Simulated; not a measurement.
**What moves the field gradients of SiH3F?**

Cell of run 1: a Materials Project structure (computed, not necessarily an observed phase), atoms as given.

Space group P2_1/c (No. 14); a = 4.8659, b = 7.9941, c = 8.6502 Å, β = 115.07°.

| site | Wyckoff | site symmetry | x | y | z |
| --- | --- | --- | --- | --- | --- |
| Si | 4e | 1 | 0.8953 | 0.7698 | 0.0909 |
| H5 | 4e | 1 | 0.2151 | 0.7816 | 0.2198 |
| H9 | 4e | 1 | 0.6875 | 0.8813 | 0.1284 |
| H13 | 4e | 1 | 0.7864 | 0.9061 | 0.5613 |
| F | 4e | 1 | 0.8906 | 0.8344 | 0.9093 |

One atom of each set is listed.

All runs are DFT with the program (plane waves and PAW, scalar-relativistic unless spin–orbit coupling is named, Γ-centred meshes, Fermi–Dirac smearing where given) in this cell.

Run 1: PBE, atoms as given; 420 eV, 7×4×4 k-points, smearing 0.05 eV.
Run 2: r2SCAN, atoms as given; 500 eV, 7×4×4 k-points, smearing 0.05 eV.
Run 3: PBE, gradients read without the response of the cores, atoms as given; 420 eV, 7×4×4 k-points, smearing 0.05 eV.

**Question.** What does each run give, and what moves the gradients most?

**Answer.** 

| run | Si V_zz (η) | H13 V_zz (η) | F V_zz (η) |
| --- | --- | --- | --- |
| 1 | 8.23 (0.05) | 1.36 (0.04) | 12.19 (0.03) |
| 2 | 8.08 (0.05) | 1.34 (0.03) | 12.20 (0.03) |
| 3 | 8.00 (0.05) | 1.36 (0.04) | 12.48 (0.03) |

V_zz in 10²¹ V/m²; 3 of the 5 sets of like atoms are followed. Against run 1, the gradient tensors on these sites move by at most 0.15 in run 2 (Si), 0.29 in run 3 (F). Taken one at a time, the response of the cores moves the tensors on these sites by up to 0.29 (largest principal value of the change, on F), the functional (r2SCAN with its higher cutoff) by 0.15 (Si).

In run 2 the atoms aren't at the calculated equilibrium (largest force 0.66 eV/Å).

Cost: 3 timed runs behind this (inputs of 20 atoms) took 43 to 94 s of wall time each, on one thread of Intel Xeon Platinum 8488C (Sapphire Rapids). Launch command: `dft run input.yaml --threads 1 --pin off --max-ram 2560MiB --backend cpu --events-out ev --progress --plain --runs-dir out`. The hosts were shared, so the times are rough. The program was a development build.
